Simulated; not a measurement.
A plane-wave DFT run (scalar-relativistic PAW potentials unless the input names others): input and command.

```yaml
crystal:
  lattice:
    - [2.2881929, 0.0, 0.0]
    - [-1.14409645, 1.98163318, 0.0]
    - [0.0, 0.0, 3.52857478]
  atoms:
    - { symbol: Ta, position: [0.66666667, 0.33333333, 0.7075646204] }
    - { symbol: Ta, position: [0.33333333, 0.66666667, 0.2924353796] }
    - { symbol: "N", position: [0.0, 0.0, 0.0] }
basis:
  ecutwfc: 420
kpoints:
  mp_grid: { grid: [15, 15, 10] }
hamiltonian:
  xc: pbe
scf:
  occupations: { method: gaussian, width: 0.1 }
  max_iter: 80
output:
  forces: true
  eigenvalues: true
  stress: true
```

```bash
dft run input.yaml --threads 1 --pin off --max-ram 1331MiB --backend cpu --events-out ev --progress --plain --runs-dir out
```

Abridged log:
```
Basis set: ecut = 420 eV, 311 PW (Γ), exchange–correlation on 32×32×48 points (8 copies of the dense FFT grid, shifted against one another)
Bands: 20, of which v1, the nominal top of the filled ones, is band 16 counted from 1 (15 counted from 0)
Symmetry: 12 space group operations
k-points: 238 of 2250
SCF iter   1: F=—  HF=-20199.456850 eV  |F-HF|=—  |Δ(HF+E_count)|=         —  Δρ=3.36e-1  dr2=1.25e1  ethr=1.77e-3  ⟨swp⟩=5.9  Hψ=51842  notcnv=0  defer=179
automatic band count: the SCF goes on with 24 bands, as 20 were too few: the levels above may hold too much charge
SCF iter   2: F=—  HF=-20196.720064 eV  |F-HF|=—  |Δ(HF+E_count)|=    2.74e0  Δρ=1.97e-1  dr2=4.93e0  ethr=1.77e-3  ⟨swp⟩=3.0  Hψ=14071  notcnv=0  defer=615
SCF iter   3: F=—  HF=-20195.378146 eV  |F-HF|=—  |Δ(HF+E_count)|=    1.34e0  Δρ=2.07e-2  dr2=7.89e-2  ethr=1.77e-3  ⟨swp⟩=4.5  Hψ=13592  notcnv=0  defer=615
SCF iter   4: F=—  HF=-20195.348632 eV  |F-HF|=—  |Δ(HF+E_count)|=   2.95e-2  Δρ=6.82e-3  dr2=1.20e-2  ethr=2.55e-4  ⟨swp⟩=2.4  Hψ=10349  notcnv=0  defer=624
SCF iter   5: F=—  HF=-20195.344702 eV  |F-HF|=—  |Δ(HF+E_count)|=   3.93e-3  Δρ=1.92e-3  dr2=6.87e-4  ethr=3.86e-5  ⟨swp⟩=2.1  Hψ=6752  notcnv=0  defer=624
SCF iter   6: F=—  HF=-20195.344464 eV  |F-HF|=—  |Δ(HF+E_count)|=   2.38e-4  Δρ=3.44e-4  dr2=2.37e-5  ethr=2.22e-6  ⟨swp⟩=2.3  Hψ=7309  notcnv=0  defer=624
SCF iter   7: F=—  HF=-20195.344447 eV  |F-HF|=—  |Δ(HF+E_count)|=   1.78e-5  Δρ=3.21e-5  dr2=2.26e-7  ethr=7.64e-8  ⟨swp⟩=2.2  Hψ=7555  notcnv=0  defer=624
SCF iter   8: F=-20195.344447 eV  HF=-20195.344447 eV  |F-HF|=1.07e-9  |Δ(HF+E_count)|=   2.78e-8  Δρ=5.43e-6  dr2=1.85e-9  ethr=3.23e-10  ⟨swp⟩=12.1  Hψ=31553  notcnv=0
SCF 1 converged in 8 iterations: F = -20195.344447 eV  dr2 = 1.85e-9
SCF converged after 8 iterations
Free energy (F): -20195.344447 eV
Harris-Foulkes:  -20195.344447 eV  (|F-HF|=1.07e-9)
Internal energy: -20195.340009 eV  (E = F + TS)
E sigma→0 (E₀):  -20195.342228 eV
Entropy (-TS):   -0.004438 eV (-1.479 meV/atom)
Fermi energy:    51.934737 eV
--- Forces (eV/Å), atoms counted from 1 ---
  atom   1  Ta     0.00000000     0.00000000     8.36237466
  atom   2  Ta     0.00000000     0.00000000    -8.36237466
  atom   3  N      0.00000000     0.00000000     0.00000000
--- Stress (GPa, compression-positive) ---
     1477.202990       0.000000       0.000000
        0.000000    1477.202990       0.000000
        0.000000       0.000000    1558.852388
  P = ⅓ Tr σ = 1504.4195 GPa (15044.195 kbar)
```

Q: The run was meant for a cell not far from equilibrium. What should be changed?

A: The fault is a lattice far too small (lattice vectors times 0.700). Setting it back cures it. The run converged all the same, with an energy at zero smearing 18.1 eV/atom above the reference's, pressure 1504.42 GPa, largest force 8.362 eV/Å, no gap on the mesh, so convergence alone doesn't show that an input is right. A reference run of the cell with lattice vectors 3.2688 0.0000 0.0000; -1.6344 2.8309 0.0000; 0.0000 0.0000 5.0408 Å and the atoms in their places converged with pressure -24.24 GPa, largest force 3.291 eV/Å, no gap on the mesh.

Of two timed runs behind this (inputs of 3 atoms), the shorter took 17 s of wall time and the longer 24 s, on one thread (processor not recorded). Among them: PBE single point, 24 s. The program was a development build.
